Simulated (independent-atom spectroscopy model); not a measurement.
Line intensities are computed for a thin foil, without absorption or detector efficiency. Only a fixed set of main lines is modelled (Kα, Kβ; from Sc Lℓ, Lη, Lα, Lβ1-4,6,15, Lγ1-3; from Gd Mα and Mβ, which are rough), and Siegbahn partners within 80 eV are merged at their weighted mean. Lines under 0.5 % are left out. Conditions: 200 keV beam, spectrum up to 40 keV.

**Question.** Every element of the compound shows at least one peak. Which elements are present, and in what ratio?

```
energy (keV)  relative intensity
       1.204                 4.5
       1.245                 1.7
       1.379               100.0
       1.419                42.8
       1.490                 5.9
       2.767                0.94
       2.905                 1.9
       3.112                0.57
       3.133                25.3
       3.286                50.3
       3.317                 9.8
       3.389                 2.5
       3.487                19.7
       3.528                 2.5
       3.559                 5.1
       3.714                 5.5
       3.718                 1.0
       3.922                 2.2
       4.160                0.98
      11.208                75.6
      12.494                11.3
      12.652                0.62
      22.984                 2.8
      23.174                 5.3
      24.002                 5.2
      24.210                 9.8
      26.083                 1.4
      27.263                 2.7
      27.863                0.50
```

In this model the signal per atom, relative to the largest, is 0.989 for the peak at 1.379, 1.00 for the peak at 3.133, 0.995 for the peak at 3.286.

**Answer.** CdIn₂Se₄. Assignments: 1.204 Se Lℓ, 1.245 Se Lη, 1.379 Se Lα1,2, 1.419 Se Lβ1, 1.490 Se Lβ3,4, 2.767 Cd Lℓ, 2.905 In Lℓ, 3.112 In Lη, 3.133 Cd Lα1,2, 3.286 In Lα1,2, 3.317 Cd Lβ1, 3.389 Cd Lβ3,4, 3.487 In Lβ1, 3.528 Cd Lβ2,15, 3.559 In Lβ3,4, 3.714 In Lβ2,15, 3.718 Cd Lγ1, 3.922 In Lγ1, 4.160 In Lγ2,3, 11.208 Se Kα1,2, 12.494 Se Kβ1,3, 12.652 Se Kβ2, 22.984 Cd Kα2, 23.174 Cd Kα1, 24.002 In Kα2, 24.210 In Kα1, 26.083 Cd Kβ1,3, 27.263 In Kβ1,3, 27.863 In Kβ2. Intensity over signal per atom gives Se 100.0/0.989 ≈ 100, Cd 25.3/1.00 ≈ 25, In 50.3/0.995 ≈ 51, in the ratio 4 : 1 : 2.
